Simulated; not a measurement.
BePd under strain

Theory: DFT PBE, scalar-relativistic, plane waves, PAW. Run with 420 eV cutoff, 14×14×14 k-mesh, Gaussian smearing of 0.10 eV, no spin polarisation.

Starting point, cell and atoms relaxed:

```xyz
2
Lattice="2.8288 0.0000 0.0000 0.0000 2.8288 0.0000 0.0000 0.0000 2.8288" Properties=species:S:1:pos:R:3 pbc="T T T"
Be    0.0000    0.0000    0.0000
Pd    1.4144    1.4144    1.4144
```

Deformation: all cell vectors scaled alike, the atoms relaxed, all within the symmetry that the strain leaves. Energies are extrapolated to zero smearing.

| strain (%) | ΔE (meV/atom) | a (Å) | b (Å) | c (Å) |
| --- | --- | --- | --- | --- |
| -3.0 | 55.2 | 2.744 | 2.744 | 2.744 |
| -2.0 | 23.6 | 2.772 | 2.772 | 2.772 |
| -1.0 | 5.7 | 2.800 | 2.800 | 2.800 |
| +0.0 | 0.0 | 2.829 | 2.829 | 2.829 |
| +1.0 | 5.4 | 2.857 | 2.857 | 2.857 |
| +2.0 | 20.6 | 2.885 | 2.885 | 2.885 |
| +3.0 | 44.8 | 2.914 | 2.914 | 2.914 |

(1) What stiffness (1/V) d²E/dε² at zero strain does a cubic fit over all points give?

Answers

(1) A cubic fit gives (1/V) d²E/dε² = 1574 GPa at zero strain (nine times the bulk modulus at fixed shape).

Time and hardware: 7 of the runs behind this (PBE single point; inputs of 2 atoms) took 1.2 to 2.7 s of wall time each (median 1.2 s), on one thread (processor not recorded). The program was a development build.
